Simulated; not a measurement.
**MoW: relaxation of cell and atoms with PBE**

The system is MoW.

```
W Mo
1.0
     1.57928   -2.23430    0.00000
     1.57928    2.23430    0.00000
     0.00000    0.00000    4.48659
W Mo
1 1
Direct
  0.50000 0.50000 0.50000
  0.00000 0.00000 0.00000
```

The cell comes from a database or a generator and needn't be the stable form of this composition.

```
Program               : unnamed code
Task                  : relaxation of cell and atoms
Functional            : PBE
Potentials or basis   : built-in PAW
Cutoff                : 420 eV (not typed: the program's choice for these potentials)
k mesh                : 10 × 10 × 6
Occupations           : fermi-dirac, width 0.05 eV
Spin                  : no spin polarisation
Target pressure       : 2 GPa
Target pressure (GPa) : 2
```

* Relaxed volume: 15.86 Å³/atom
* Relaxed cell: a = 2.741 Å, b = 2.741 Å, c = 4.476 Å, α = 90.00°, β = 90.00°, γ = 109.37°
* Space group after relaxing (to 0.05 Å): Cmmm (No. 65)
* Energy change on relaxing (the enthalpy is what falls): -0.7 meV/atom
* Ionic steps: 5
* Pressure after relaxing: 2.0 GPa
* Band gap on the k mesh: none (metal or under the smearing width)

The path:
```csv
step,energy change (eV),largest force (eV/Å),volume (Å³)
1,0.0000,0.0000,31.66
2,-0.0015,0.0000,31.73
3,-0.0015,0.0000,31.73
4,-0.0015,0.0000,31.73
5,-0.0015,0.0000,31.73
```

Final structure:
```
W Mo
1.0
     1.58471   -2.23673    0.00000
     1.58471    2.23673    0.00000
     0.00000    0.00000    4.47578
W Mo
1 1
Direct
  0.50000 0.50000 0.50000
  0.00000 0.00000 0.00000
```

Levels at points of the mesh, in eV from the Fermi level:
```tsv
k point	band 12	band 13	band 14	band 15	band 16	band 17
(0.00, 0.00, 0.00)	-1.36	-1.34	-1.33	1.09	1.58	1.69
(0.00, 0.00, -0.50)	-2.55	-1.82	-1.67	0.89	1.02	1.59
(0.00, -0.50, 0.00)	-3.07	-2.10	-1.92	1.16	1.88	2.30
(0.00, -0.50, -0.50)	-3.46	0.90	1.25	1.56	1.87	2.59
(-0.50, -0.50, 0.00)	-3.50	1.08	1.84	2.62	4.06	4.44
(-0.50, -0.50, -0.50)	-3.47	-0.95	-0.59	0.12	0.26	4.17
```

Run time: 4.8 s on 2 threads of AMD EPYC 9R45 96-Core Processor (Zen 5), on a shared host, peak memory 0.45 GiB.

Caveat: the plane-wave basis is chosen anew once the cell has moved, so the energies of steps on either side of that aren't comparable. The run has no spin-orbit coupling, so splittings on W are missing.
